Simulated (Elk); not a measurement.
## Compton profiles of YCu (Pm-3m)

```
CELL_PARAMETERS angstrom
3.45812 0.00000 0.00000
0.00000 3.45812 0.00000
0.00000 0.00000 3.45812
ATOMIC_POSITIONS crystal
Y 0.00000 0.00000 0.00000
Cu 0.50000 0.50000 0.50000
```

Level of theory, where no other is named: LDA, all-electron APW+lo in Elk 11.2.3 with local patches, scalar-relativistic. k mesh 8×8×8, Fermi-Dirac smearing of 0.054 eV, RKmax 7.5. Cell and positions are as listed in the database, not relaxed. This phase needn't be the one found at ambient conditions.

The momentum density of the 28 electrons in bands (cores left out) is summed up to 8 bohr⁻¹ and integrated over planes: J(p) = ∬ ρ(p) d²p⊥, in electrons a cell per bohr⁻¹, impulse approximation, no correlation correction.

Q: What are the directional profiles (Cartesian directions)?

A: 

```
p (bohr⁻¹)  J[100]  J[110]  J[111]
      0.00   9.221   9.630   9.567
      0.25   9.114   9.064   9.148
      0.50   8.103   7.842   7.828
      0.75   6.174   6.215   6.210
      1.00   4.851   4.930   4.861
      1.25   3.892   3.857   3.916
      1.50   3.100   3.097   3.118
      1.75   2.449   2.449   2.412
      2.00   2.000   2.000   1.992
      2.25   1.658   1.660   1.659
      2.50   1.368   1.359   1.389
      2.75   1.111   1.121   1.118
      3.00   0.933   0.937   0.935
      3.25   0.784   0.778   0.778
      3.50   0.646   0.641   0.640
      3.75   0.523   0.530   0.526
      4.00   0.432   0.431   0.433
```

Q: How many electrons have |p| along the first direction under 4 bohr⁻¹?

A: Twice the area under J[100] is 25.77 (the cutoff trims the planes, and the coarse grid in p adds an error of a per cent or so) of 28; the rest lies at higher momentum, in the tails that orthogonality to the cores and any tightly bound shells give, or beyond the cutoff.

Keep in mind: this read-out of Elk was held against a second program or published values on a few crystals only; momentum cutoff trims the tails of tight shells; anisotropy of a metal carries mesh noise.

The Elk run behind this (2 atoms in its input, one SCF iteration) needed 63 s (wall time) on one thread of Arm Neoverse V1. Launch command: `OMP_NUM_THREADS=1 elk`. The host was shared, so the time is rough.
